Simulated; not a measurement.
Gradients in Ti6Ge5 at several cell volumes

Reference cell: a measured structure from the Crystallography Open Database (COD) whose atoms were relaxed with PBE, the cell held.

Space group Ibam (No. 72); a = 7.9540, b = 16.9150, c = 5.2330 Å.

```csv
site,Wyckoff,site symmetry,x,y,z
Ti1,8j,..m,0.1126,0.1417,0.0000
Ti5,8j,..m,0.2423,0.4369,0.0000
Ti9,8g,.2.,0.5000,0.8085,0.2500
Ge13,8j,..m,0.2992,0.2889,0.0000
Ge17,8j,..m,0.4025,0.0679,0.0000
Ge21,4a,222,0.0000,0.0000,0.7500
```

One atom of each set is listed; the run and its k-mesh use a cell of 22 atoms with edges of 9.71, 9.71, 9.71 Å.

Computed with an electronic-structure code: DFT, PBE, plane waves and PAW, scalar-relativistic, 420 eV cutoff, Γ-centred 8×8×8 k-points, Fermi–Dirac smearing 0.05 eV.

The cell is scaled uniformly, and the ions relax again at each size. Five of the sites with a gradient are followed.

(1) How do the gradients (10²¹ V/m²) respond?

With no gap above 0.1 eV, as in a metal, the gradients converge slowly in k; expect changes of a tenth or more on a denser mesh. On some sites the largest principal value moves to another axis along the series, and the sign of V_zz can flip with it.

## Answers

(1) 

```tsv
V/V₀	Ti1 V_zz (η)	Ti5 V_zz (η)	Ti9 V_zz (η)	Ge13 V_zz (η)	Ge17 V_zz (η)
0.94	2.04 (0.46)	-2.43 (0.69)	2.69 (0.95)	-11.71 (0.60)	-11.35 (0.13)
0.96	2.04 (0.49)	-2.43 (0.69)	2.75 (1.00)	-11.53 (0.60)	-11.25 (0.12)
0.98	2.04 (0.51)	-2.43 (0.68)	-2.88 (0.95)	-11.35 (0.59)	-11.17 (0.13)
1.00	2.03 (0.52)	-2.44 (0.67)	-2.99 (0.92)	-11.17 (0.58)	-11.11 (0.13)
1.02	2.04 (0.54)	-2.45 (0.65)	-3.10 (0.89)	-10.98 (0.57)	-11.02 (0.13)
1.04	2.04 (0.56)	-2.44 (0.64)	-3.20 (0.87)	-10.82 (0.57)	-10.92 (0.13)
1.06	2.04 (0.58)	-2.44 (0.63)	-3.28 (0.85)	-10.65 (0.56)	-10.83 (0.13)
```

Logarithmic slopes d ln|V_zz|/d ln V over the series, for the sites that change steadily: Ge13 -0.8, Ge17 -0.4. Point charges on a uniformly scaled lattice would give −1; atoms that shift within the cell as it changes, and charge that moves in the bonds, make the difference.

Run times: 7 timed runs behind this (inputs of 22 atoms) took 3.4 to 6.7 min of wall time each (median 4.9 min), on 4 threads of Arm Neoverse V1 or Arm Neoverse V2. Launch command: `dft run input.yaml --threads 4 --pin off --max-ram 8192MiB --backend cpu --events-out ev --progress --plain --runs-dir out`. The hosts were shared, so the times are rough. The program was a development build.
